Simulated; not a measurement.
# ScCl: energy and pressure over a range of volumes

One table from this session's results is given with a row withheld; the runs are named, their logs left out.

Method: DFT PBEsol, scalar-relativistic.

## The structure to begin with

The structure is trigonal, space group R-3m (No. 166). Conventional cell: a = 3.473 Å, b = 3.473 Å, c = 26.710 Å, α = 90.00°, β = 90.00°, γ = 120.00°. Sc (site symmetry 3m) is surrounded by 3 Cl at 2.59 Å. Cl (site symmetry 3m) is surrounded by 3 Sc at 2.59 Å.

Coordinates:

```
Sc Cl
1.0
     1.73650    1.00257    8.90333
    -1.73650    1.00257    8.90333
     0.00000   -2.00514    8.90333
Sc Cl
2 2
Cartesian
  0.0000 0.0000 5.7079
  0.0000 0.0000 21.0021
  0.0000 0.0000 10.4543
  0.0000 0.0000 16.2557
```

Atoms are numbered in the order of the input: Sc1, Sc2, Cl3, Cl4.

Set-up of the first run:

Contents of input.yaml:

```yaml
crystal:
  lattice:
    - [1.7010520779, 0.9821028751, 8.7215783893]
    - [-1.7010520779, 0.9821028751, 8.7215783893]
    - [0.0, -1.9642057502, 8.7215783893]
  atoms:
    - { symbol: Sc, position: [0.2137, 0.2137, 0.2137] }
    - { symbol: Sc, position: [0.7863, 0.7863, 0.7863] }
    - { symbol: Cl, position: [0.3914, 0.3914, 0.3914] }
    - { symbol: Cl, position: [0.6086, 0.6086, 0.6086] }
kpoints:
  mp_grid: { grid: [10, 10, 10] }
  band_path:
    path:
      - [0.0, 0.0, 0.0]
      - [0.5, 0.5, 0.5]
      - [0.8248799117, 0.1751200883, 0.5]
      - [0.5, -0.1751200883, 0.1751200883]
      - [0.5, 0.0, 0.0]
      - [0.0, 0.0, 0.0]
      - [0.3375600441, -0.3375600441, 0.0]
      - [0.6624399559, 0.0, 0.3375600441]
      - [0.5, 0.0, 0.5]
    npoints: 5
scf:
  occupations: { method: fermi_dirac, width: 0.02 }
hamiltonian:
  xc: pbesol
  pseudopotentials: { kind: all_electron, lapw: { basis_error: 0.001 } }
output:
  forces: true
  stress: true
  eigenvalues: true
```

Launch:

```console
$ dft run input.yaml --threads 1 --pin off --max-ram 4096MiB --backend cpu --events-out ev --progress --plain --runs-dir out
```

Steps of the session up to this table: Volume × 0.94, LAPW; Volume × 0.94, PAW; Volume × 0.94, crystal datasets; Volume × 0.98, LAPW; Volume × 0.98, PAW; Volume × 0.98, crystal datasets; Volume × 1.01, LAPW; Volume × 1.01, PAW; Volume × 1.01, crystal datasets; Volume × 1.04, LAPW; Volume × 1.04, PAW; Volume × 1.04, crystal datasets.

One table of the session follows, with a row left open; its other results are not shown here.

```
          method  volume (Å³/atom)  largest force (eV/Å)
            LAPW            21.856                 0.280
            LAPW            22.786                 0.382
            LAPW            23.483                 0.481
            LAPW            24.181                 0.651
             PAW            21.856                     ?
             PAW            22.786                 0.383
             PAW            23.483                 0.482
             PAW            24.181                 0.652
crystal datasets            21.856                 0.279
crystal datasets            22.786                 0.382
crystal datasets            23.483                 0.480
crystal datasets            24.181                 0.651
```

Estimate the missing values for PAW, 21.856.

As computed: largest force (eV/Å): 0.281. In the column «largest force (eV/Å)» it lies between LAPW, 21.856 (0.280) and LAPW, 22.786 (0.382).

Limits of these values: Warnings in the runs' records: crystal datasets made.

Time and hardware: 12 timed runs behind this (inputs of 4 atoms) needed 15 to 96 s of wall time each (median 64 s), on one thread of Intel Xeon Platinum 8259CL (Skylake/Cascade Lake). The hosts were shared, so the times are rough. The program was a development build.
